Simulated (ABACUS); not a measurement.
In2Pt (Damiaoite):

```xyz
3
Lattice="0.0000 3.1820 3.1820 3.1820 0.0000 3.1820 3.1820 3.1820 0.0000" Properties=species:S:1:pos:R:3 pbc="T T T"
Pt    0.0748    0.0075    0.0209
In    4.7656    4.7820    4.7688
In    1.5159    1.5591    1.5626
```

The cell isn't the ideal one: atoms moved at random, drawn with an rms of 0.05 Å.

Below is the output of ABACUS 3.10.1 for this cell. Logs are shortened: lines on timing, memory, paths and dates and some standing lists are left out, and cuts for length are marked.

```text
ABACUS v3.10.1

               Atomic-orbital Based Ab-initio Computation at UStc

 ------------------------------------------------------------------------------------

 READING GENERAL INFORMATION
                           global_out_dir = OUT.In2Pt/
                           global_in_card = INPUT
                               pseudo_dir = ./
                              orbital_dir =
                                    DSIZE = 4
                                    GSIZE = 1

 READING UNITCELL INFORMATION
                                    ntype = 2
                  lattice constant (Bohr) = 1.88973
              lattice constant (Angstrom) = 1

 READING ATOM TYPE 1
                               atom label = Pt
                      L=0, number of zeta = 1
                      L=1, number of zeta = 1
                      L=2, number of zeta = 1
             number of atom for this type = 1

 READING ATOM TYPE 2
                               atom label = In
                      L=0, number of zeta = 1
                      L=1, number of zeta = 1
                      L=2, number of zeta = 1
             number of atom for this type = 2

                        TOTAL ATOM NUMBER = 3
DIRECT COORDINATES
    atom                   x                   y                   z     mag                  vx                  vy                  vz
taud_Pt1            0.9927070000        0.0138540000        0.0096630000  0.0000        0.0000000000        0.0000000000        0.0000000000
taud_In1            0.7519250000        0.7467670000        0.7509180000  0.0000        0.0000000000        0.0000000000        0.0000000000
taud_In2            0.2523290000        0.2387400000        0.2376570000  0.0000        0.0000000000        0.0000000000        0.0000000000

                          Volume (Bohr^3) = 434.838
                             Volume (A^3) = 64.4362

 Lattice vectors: (Cartesian coordinate: in unit of a_0)
                   +0              +3.182              +3.182
[... 250 lines left out ...]
----------------------------------------------------------
 E_KohnSham     -527.0699419999      -7171.1544557278
 E_Harris       -530.4643482425      -7217.3377219548
 E_Fermi        1.0328699239         14.0529162583
----------------------------------------------------------
[... 75 lines left out ...]
 Density error is 4.57811022131e-09
                          Error Threshold = 1.16874081678e-10
----------------------------------------------------------
     Energy           Rydberg                 eV
----------------------------------------------------------
 E_KohnSham     -527.0859763150      -7171.3726137770
 E_KS(sigma->0) -527.0855020959      -7171.3661616949
 E_Harris       -527.0856230605      -7171.3678075028
 E_band         -18.4256207365       -250.6934312031
 E_one_elec     -170.3727146647      -2318.0397031682
 E_Hartree      116.3173516484       1582.5787586881
 E_xc           -127.9329278592      -1740.6167807076
 E_Ewald        -345.0967370013      -4695.2819844251
 E_entropy(-TS) -0.0009484382        -0.0129041643
 E_descf        0.0000000000         0.0000000000
 E_exx          0.0000000000         0.0000000000
 E_Fermi        1.0232125967         13.9215215802
----------------------------------------------------------

 charge density convergence is achieved
 final etot is -7171.3726138 eV
 EFERMI = 13.92152158 eV
The vacuum level is 13.085219728 eV

 STATE ENERGY(eV) AND OCCUPATIONS    NSPIN == 1
 1/172 kpoint (Cartesian) = 0.0000 0.0000 0.0000 (1417 pws)
       1       -84.5500     0.00583090
       2       -38.7475     0.00583090
       3       -38.7173     0.00583090
       4       -38.7116     0.00583090
       5      -0.907568     0.00583090
       6      -0.906098     0.00583090
[... 164 lines left out ...]
      26        19.2569    5.29589e-49
      27        20.2748    7.63801e-58

[... levels at 166 further k points ...]

------------------------------------------------------------------------------------------
 TOTAL-FORCE (eV/Angstrom)
------------------------------------------------------------------------------------------
                       Pt1        -1.0210422689        -0.2705740186        -0.4427898568
                       In1         0.2024650204        -0.1336854770         0.0545874808
                       In2         0.8185772485         0.4042594956         0.3882023760
------------------------------------------------------------------------------------------

----------------------------------------------------------------
 TOTAL-STRESS (KBAR)
----------------------------------------------------------------
        61.7588734776         7.4806680369        12.6210469097
         7.4806680369        66.8991099108        15.0224232623
        12.6210469097        15.0224232623        66.4073134677
----------------------------------------------------------------
 TOTAL-PRESSURE: 65.021766 KBAR

 --------------------------------------------
 !FINAL_ETOT_IS -7171.3726137770281639 eV
 --------------------------------------------
```

What input gives this log?

Single point with PBE, no spin polarisation. The files as run (others can give the same):

INPUT
```
INPUT_PARAMETERS
suffix              In2Pt
calculation         scf
basis_type          pw
pseudo_dir          ./
symmetry            1
dft_functional      pbe
ecutwfc             84
pseudo_rcut         10
nspin               1
nbands              27
ks_solver           dav
smearing_method     fd
smearing_sigma      0.00367493
scf_thr             1e-08
scf_nmax            100
mixing_type         broyden
mixing_beta         0.7
cal_force           1
cal_stress          1
out_chg             1
out_pot             2
out_elf             1
```

STRU
```
ATOMIC_SPECIES
Pt 195.0840 Pt.upf
In 114.8180 In.upf

LATTICE_CONSTANT
1.8897261246

LATTICE_VECTORS
0.0000000000 3.1820000000 3.1820000000
3.1820000000 0.0000000000 3.1820000000
3.1820000000 3.1820000000 0.0000000000

ATOMIC_POSITIONS
Direct

Pt
0.0
1
-0.0072930000 0.0138540000 0.0096630000 1 1 1

In
0.0
2
0.7519250000 0.7467670000 0.7509180000 1 1 1
0.2523290000 0.2387400000 0.2376570000 1 1 1
```

KPT
```
K_POINTS
0
Gamma
7 7 7 0 0 0
```

Potentials or basis: PseudoDojo NC SR 0.4.1 PBE standard, plane waves.
The run is started by
```console
$ OMP_NUM_THREADS=1 mpirun -np 4 abacus > log
```

The PBE single point behind this (3 atoms in its input) took 92 s on 4 MPI ranks of Intel Xeon Platinum 8488C (Sapphire Rapids). The host was shared with other jobs, which can slow a run.
